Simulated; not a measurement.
# NiO: the effect of functional

Crystal: NiO.

```
Ni O
1.0
     0.00000    2.08590    2.08590
     2.08590    0.00000    2.08590
     2.08590    2.08590    0.00000
Ni O
1 1
Cartesian
  0.0000 0.0000 0.0000
  2.0859 2.0859 2.0859
```

Alike in all runs:

```yaml
Program: an electronic-structure code
Task: band structure
Potentials_or_basis: all-electron LAPW, scalar-relativistic
Cutoff: 378 eV (chosen from the basis error)
Basis_error_allowed: 0.001 eV/atom
k_mesh: 11 × 11 × 11
Occupations: fermi-dirac, width 0.05 eV
Spin: collinear spin, ferromagnetic start
Starting_moments: "[1.0, 0.0] μB"
```

```tsv
functional	pressure (GPa)	moment (μB)
PBEsol	-6.8	1.48
LDA	-19.8	0.30
r2SCAN	2.5	2.00
PBE	?	?
```

Problem. What does the run with functional PBE give?

Solution. Pressure 6.3 GPa; moment 1.78 μB.

Caveats: a cell with one magnetic atom can't hold antiferromagnetic order, which such compounds often take (some runs).

Wall time of the runs with 2 atoms in the input: PBEsol band structure, 15 s; PBE band structure, 16 s; r2SCAN band structure, 30 s; LDA band structure, 56 s. They ran on 2 threads of Arm Neoverse V2. Each time covers all that its run computed. The hosts were shared, and the program was a development build.
